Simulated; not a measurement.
## SrH2O2: a ladder of calculations

Cell of run 1: a Materials Project structure (computed, not necessarily an observed phase), atoms as given.

```
Sr H O
1.0
     9.83839    0.00000    0.00000
     0.00000    3.91296    0.00000
     0.00000    0.00000    6.01057
Sr H O
4 8 8
Direct
  0.34048 0.75000 0.60243
  0.65952 0.25000 0.39757
  0.15952 0.25000 0.10243
  0.84048 0.75000 0.89757
  0.02647 0.75000 0.37126
  0.97353 0.25000 0.62874
  0.47353 0.25000 0.87126
  0.52647 0.75000 0.12874
  0.40793 0.25000 0.18493
  0.59207 0.75000 0.81507
  0.09207 0.75000 0.68493
  0.90793 0.25000 0.31507
  0.62481 0.75000 0.12692
  0.37519 0.25000 0.87308
  0.87519 0.25000 0.62692
  0.12481 0.75000 0.37308
  0.39365 0.25000 0.34573
  0.60635 0.75000 0.65427
  0.10635 0.75000 0.84573
  0.89365 0.25000 0.15427
```

Sites (sets of like atoms) are named by element and the number of their first atom in this list.

All runs are DFT with the program (plane waves and PAW, scalar-relativistic unless spin–orbit coupling is named, Γ-centred meshes, Fermi–Dirac smearing where given) in this cell.

Run 1: PBE, atoms as given; 420 eV, 2×5×4 k-points, smearing 0.02 eV.
Run 2: r2SCAN, atoms as given; 500 eV, 2×5×4 k-points, smearing 0.02 eV.
Run 3: PBE, gradients read without the response of the cores, atoms as given; 420 eV, 2×5×4 k-points, smearing 0.02 eV.

```json
{"run": "1", "Sr V_zz (η)": "2.08 (0.33)", "H9 V_zz (η)": "3.81 (0.07)", "O13 V_zz (η)": "13.08 (0.08)", "O17 V_zz (η)": "11.13 (0.03)"}
{"run": "2", "Sr V_zz (η)": "?", "H9 V_zz (η)": "?", "O13 V_zz (η)": "?", "O17 V_zz (η)": "?"}
{"run": "3", "Sr V_zz (η)": "2.04 (0.33)", "H9 V_zz (η)": "3.81 (0.07)", "O13 V_zz (η)": "13.44 (0.08)", "O17 V_zz (η)": "11.45 (0.03)"}
```

V_zz in 10²¹ V/m²; 4 of the 5 sets of like atoms are followed.

Task: Estimate the row of run 2.

Result: Sr: 2.16 (0.33); H9: 3.73 (0.07); O13: 13.70 (0.05); O17: 11.63 (0.02). It lies nearest to run 3, from whose tensors on these sites it differs by 0.28 at most (largest principal value of the difference, on O13). Taken one at a time, the functional (r2SCAN with its higher cutoff) moves the tensors on these sites by up to 0.62 (largest principal value of the change, on O13), the response of the cores by 0.36 (O13).

Without spin–orbit coupling (the program notes it for Sr) the gradients can shift by some per cent, and by up to a factor of two, as the program warns. In runs 1, 3 the atoms aren't at the calculated equilibrium (largest force 0.32, 0.32 eV/Å).

Run times: 3 timed runs behind this (inputs of 20 atoms) took 10 to 23 s of wall time each, on one thread of AMD EPYC 9R45 (Zen 5). Launch command: `dft run input.yaml --threads 1 --pin off --max-ram 2560MiB --backend cpu --events-out ev --progress --plain --runs-dir out`. The hosts were shared, and the program was a development build.
